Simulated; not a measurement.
Ni3Pt, 4 atoms in the cell. The structure is cubic, space group Pm-3m (No. 221). The conventional cell has a = 3.625 Å, b = 3.625 Å, c = 3.625 Å, α = 90.00°, β = 90.00°, γ = 90.00°. Pt (site symmetry m-3m) has 12 Ni at 2.56 Å as nearest neighbours. Ni (site symmetry 4/mmm) has 4 Pt at 2.56 Å and 8 Ni at 2.56 Å as nearest neighbours. The cell comes from a database or a generator and needn't be the stable form of this composition.

```yaml
Program: an electronic-structure code
Task: relaxation of cell and atoms
Functional: PBEsol
Potentials_or_basis: PseudoDojo standard (PBEsol files)
Cutoff: 1333 eV
Density_cutoff: 5333 eV
k_mesh: 7 × 7 × 7
Occupations: fermi-dirac, width 0.05 eV
Spin: collinear spin, ferromagnetic start
Starting_moments: "[0.0, 1.0, 1.0, 1.0] μB"
```

Potentials or basis: PseudoDojo standard (PBEsol files).

Command:

```console
$ dft run input.yaml --threads 2 --pin off --max-ram 5632MiB --backend cpu --events-out ev --progress --plain --runs-dir out
```

Hardware: 2 threads of Intel(R) Xeon(R) Processor @ 2.50GHz (Skylake/Cascade Lake), with other jobs on the host.

Task: Estimate the wall time of this run.

Result: It took 100 s on 2 threads of Intel(R) Xeon(R) Processor @ 2.50GHz (Skylake/Cascade Lake), with other jobs on the host, peak memory 0.67 GiB. Counts: scf iterations 32, plane waves 5137, k points 20, bands 45, ion steps 4.
